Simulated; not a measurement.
# NiI2: the effect of starting spin order

Crystal: NiI2.

```
I Ni
1.0
     1.94600    1.12352    6.54467
    -1.94600    1.12352    6.54467
     0.00000   -2.24705    6.54467
I Ni
2 1
Direct
  0.75000 0.75000 0.75000
  0.25000 0.25000 0.25000
  0.00000 0.00000 0.00000
```

Alike in all runs:

| Item | Value |
| --- | --- |
| Program | unnamed code |
| Task | single point |
| Functional | PBE |
| Potentials or basis | built-in PAW |
| Cutoff | 420 eV (not typed: the program's choice for these potentials) |
| k mesh | 8 × 8 × 8 |
| Occupations | fermi-dirac, width 0.05 eV |

```csv
starting spin order,spin,starting moments,energy over the lowest run (meV/atom),pressure (GPa),largest force (eV/Å),final net moment (μB),final largest site moment (μB)
spin off,no spin polarisation,-,?,?,?,?,?
fm,"collinear spin, ferromagnetic start","[0.0, 0.0, 1.0] μB",0.0,-0.2,0.80,1.96,1.28
random,"collinear spin, random start","[0.0, 0.0, 1.18] μB",0.0,-0.2,0.80,1.96,1.28
```

What does the run with starting spin order spin off give?

Energy over the lowest run 101.3 meV/atom; pressure -2.4 GPa; largest force 0.84 eV/Å; final net moment 0.00 μB; final largest site moment 0.00 μB.

Run times: 3 timed runs behind this (PBE single point; inputs of 3 atoms) took 5.6 to 22 s of wall time each, on 2 threads of Arm Neoverse V1. Launch command: `dft run input.yaml --threads 2 --pin off --max-ram 5632MiB --backend cpu --events-out ev --progress --plain --runs-dir out`. The hosts were shared, so the times are rough. The program was a development build.
